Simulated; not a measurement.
# Where the states of Ti₂Sn lie

```
CELL_PARAMETERS angstrom
4.65300 0.00000 0.00000
-2.32650 4.02962 0.00000
0.00000 0.00000 5.70000
ATOMIC_POSITIONS crystal
Ti 0.33333 0.66667 0.75000
Ti 0.66667 0.33333 0.25000
Ti 0.00000 0.00000 0.00000
Ti 0.00000 0.00000 0.50000
Sn 0.33333 0.66667 0.25000
Sn 0.66667 0.33333 0.75000
```

The geometry is COD entry 1527932, unchecked; take it as a test cell.

Spin–orbit coupling is left out, though it moves levels of the heavy atoms by tenths of an eV or more.

These are results of DFT, PBE, all-electron LAPW, scalar-relativistic, not measurements.

Sampling and basis: a Γ-centred 7×7×5 k mesh, Fermi–Dirac smearing of 0.05 eV, basis error target 1 meV/atom, no spin polarisation.

(1) Which of the resolved shells contributes most in the top eV of the valence band?

(2) Where is the centre of the filled Ti 3d states between -14 eV and the top of the filled states?

(3) Tabulate the density of states.

Results:

(1) Ti 3d, with 89 % of all states there; Sn 5p follows with 4 %.

(2) -1.59 eV from the valence-band top.

(3) States per eV and cell, averaged over 0.4 eV, from -9.7 to 1.3 eV, with energies (bin centres) from the valence-band top; empty bins are left out. The partial columns, the largest 5 alone, are projections on Löwdin-orthogonalised atomic shells (those that the program's projection atoms carry: the occupied ones and, for some elements, an empty d or f shell; other empty shells have no column), summed over atoms of an element. Weights on diffuse s and p shells depend on that basis and aren't pure angular character.
| E (eV) | total | Ti 3d | Sn 5p | Sn 5s | Ti 4s | Ti 3p |
| --- | --- | --- | --- | --- | --- | --- |
| -9.6 | 0.40 | 0.00 | 0.01 | 0.16 | 0.21 | 0.00 |
| -9.2 | 0.78 | 0.01 | 0.04 | 0.34 | 0.35 | 0.01 |
| -8.8 | 1.07 | 0.04 | 0.06 | 0.54 | 0.39 | 0.01 |
| -8.4 | 1.70 | 0.11 | 0.10 | 1.01 | 0.44 | 0.02 |
| -8.0 | 1.82 | 0.17 | 0.09 | 1.20 | 0.31 | 0.02 |
| -7.6 | 3.71 | 0.68 | 0.14 | 2.59 | 0.24 | 0.04 |
| -7.2 | 0.48 | 0.11 | 0.01 | 0.33 | 0.03 | 0.00 |
| -4.8 | 1.07 | 0.17 | 0.57 | 0.02 | 0.26 | 0.01 |
| -4.4 | 3.35 | 0.63 | 1.76 | 0.13 | 0.70 | 0.04 |
| -4.0 | 2.34 | 0.59 | 1.24 | 0.12 | 0.32 | 0.02 |
| -3.6 | 1.93 | 0.55 | 0.97 | 0.10 | 0.25 | 0.02 |
| -3.2 | 2.65 | 0.86 | 1.38 | 0.07 | 0.27 | 0.03 |
| -2.8 | 4.11 | 1.52 | 2.14 | 0.04 | 0.32 | 0.05 |
| -2.4 | 5.15 | 2.05 | 2.68 | 0.04 | 0.24 | 0.06 |
| -2.0 | 6.70 | 3.74 | 2.62 | 0.02 | 0.18 | 0.04 |
| -1.6 | 2.51 | 1.43 | 0.91 | 0.02 | 0.08 | 0.02 |
| -1.2 | 1.05 | 0.80 | 0.13 | 0.01 | 0.08 | 0.00 |
| -0.8 | 7.63 | 6.63 | 0.42 | 0.02 | 0.27 | 0.02 |
| -0.4 | 8.07 | 7.29 | 0.28 | 0.03 | 0.13 | 0.02 |
| 0.0 | 3.53 | 3.20 | 0.11 | 0.01 | 0.10 | 0.01 |
| 0.4 | 7.38 | 6.69 | 0.26 | 0.02 | 0.22 | 0.01 |
| 0.8 | 8.44 | 7.64 | 0.32 | 0.04 | 0.17 | 0.01 |
| 1.2 | 6.87 | 6.25 | 0.18 | 0.03 | 0.19 | 0.01 |

Run time: the run behind this (6 atoms in its input) took 17 s on 2 threads (processor not recorded). The program was a development build.
